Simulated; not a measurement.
Runs of the program on LaBi. Symmetry: Fm-3m, No. 225, cubic system. Conventional cell: a = 6.565 Å, b = 6.565 Å, c = 6.565 Å, α = 90.00°, β = 90.00°, γ = 90.00°. Bi (site symmetry m-3m) is surrounded by 6 La at 3.28 Å. La (site symmetry m-3m) has 6 Bi at 3.28 Å as nearest neighbours.

```csv
task,potentials or basis,spin,cell,k mesh,cutoff (eV),pressure (GPa),relaxed volume (Å³/atom)
relaxation of cell and atoms,"all-electron LAPW, scalar-relativistic",off,relaxed,5 × 5 × 5,-,0.0,(a)
relaxation of cell and atoms,"all-electron LAPW, relativistic spinors","SOC, no magnetisation",relaxed,5 × 5 × 5,-,0.0,34.17
band structure,"all-electron LAPW, relativistic spinors","SOC, no magnetisation",as given,5 × 5 × 5,164,-1.8,-
elastic constants,"all-electron LAPW, scalar-relativistic",off,as given,5 × 5 × 5,175,-1.4,-
band structure,"all-electron LAPW, scalar-relativistic",off,as given,5 × 5 × 5,163,-1.4,-
relaxation of cell and atoms,"all-electron LAPW, scalar-relativistic",off,relaxed,7 × 7 × 7,-,0.0,34.42
```

Alike in all rows: level LDA; smearing fermi-dirac 0.05 eV; basis error allowed 0.001 eV/atom.

Estimate the missing entries.

(a) 34.43.

Caveats: the k mesh is thin for a metal, which can move the energy by tens of meV per atom (some runs); a metal's response needs a denser mesh (some runs); elastic constants of metals need much finer meshes, so these are rough (some runs).

Runs at the PBE level aren't shown here.

Wall time of the runs with 2 atoms in the input: LDA band structure, 6.2 s; LDA cell relaxation (2 runs), 9.2 to 12 s each; LDA elastic-constant run, 24 s; LDA band structure with spin-orbit coupling, 48 s; LDA cell relaxation with spin-orbit coupling, 93 s. They ran on 2 threads of Arm Neoverse V1. The times give a sense of scale, and aren't a controlled comparison. The hosts were shared with other jobs. The program was a development build.
